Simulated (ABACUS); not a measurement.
# SnS: single point with PBE

SnS:

```
CELL_PARAMETERS angstrom
0.00000 2.90000 2.90000
2.90000 0.00000 2.90000
2.90000 2.90000 0.00000
ATOMIC_POSITIONS crystal
Sn 0.50717 0.50291 0.49969
S 0.99627 0.01187 0.99932
```

The cell isn't the ideal one: atoms moved at random, drawn with an rms of 0.05 Å.

```
Program             : ABACUS 3.10.1
Task                : single point
Functional          : PBE
Potentials or basis : PseudoDojo NC SR 0.4.1 PBE standard
Cutoff              : 1361 eV
Density cutoff      : 5442 eV
Basis               : DZP LCAO (the cutoffs set its grid)
k mesh              : 8 × 8 × 8
Occupations         : fermi-dirac, width 0.05 eV
Spin                : no spin polarisation
```

```json
{"Pressure": "2.4 GPa", "Largest force": "0.024 eV/Å", "Band gap on the k mesh": "0.40 eV, direct", "Mulliken charges": "Sn +0.41; S -0.41 e"}
```

Forces in eV/Å, atoms in the order of the input:
```
Sn   0.015 -0.019 -0.003
S   -0.015  0.019  0.003
```

Levels at points of the mesh, in eV from the valence-band top:
```csv
k point,band 7,band 8,band 9,band 10,band 11,band 12,band 13,band 14
"(0.00, 0.00, 0.00)",-5.06,-2.80,-2.79,-2.79,4.59,4.59,4.62,5.72
"(0.50, 0.00, 0.00)",-8.53,-2.62,-2.61,-0.02,0.42,1.18,1.19,8.72
"(0.00, 0.50, 0.00)",-8.53,-2.62,-2.61,-0.01,0.41,1.18,1.19,8.72
"(0.50, 0.50, 0.00)",-6.15,-6.10,-4.21,-4.20,2.89,5.35,5.37,5.41
"(0.00, 0.00, 0.50)",-8.54,-2.62,-2.62,0.00,0.40,1.19,1.19,8.72
"(0.50, 0.00, 0.50)",-6.26,-6.00,-4.21,-4.21,2.90,5.35,5.36,5.42
"(0.00, 0.50, 0.50)",-6.22,-6.03,-4.21,-4.20,2.90,5.35,5.36,5.42
"(0.50, 0.50, 0.50)",-8.54,-2.62,-2.62,0.00,0.40,1.19,1.19,8.72
```

Run time: 7.9 s on 4 MPI ranks on AMD EPYC 7B13 (Zen 3), with other jobs on the host, peak memory 0.52 GiB a rank.

Caveat: the atomic orbitals were generated for these runs and aren't a published set; Mulliken charges move with the basis; spin-orbit coupling is left out, which moves the levels of the heavy elements; the basis of atomic orbitals isn't converged, which shifts pressures, moduli and gaps. A k mesh can miss the band edges.
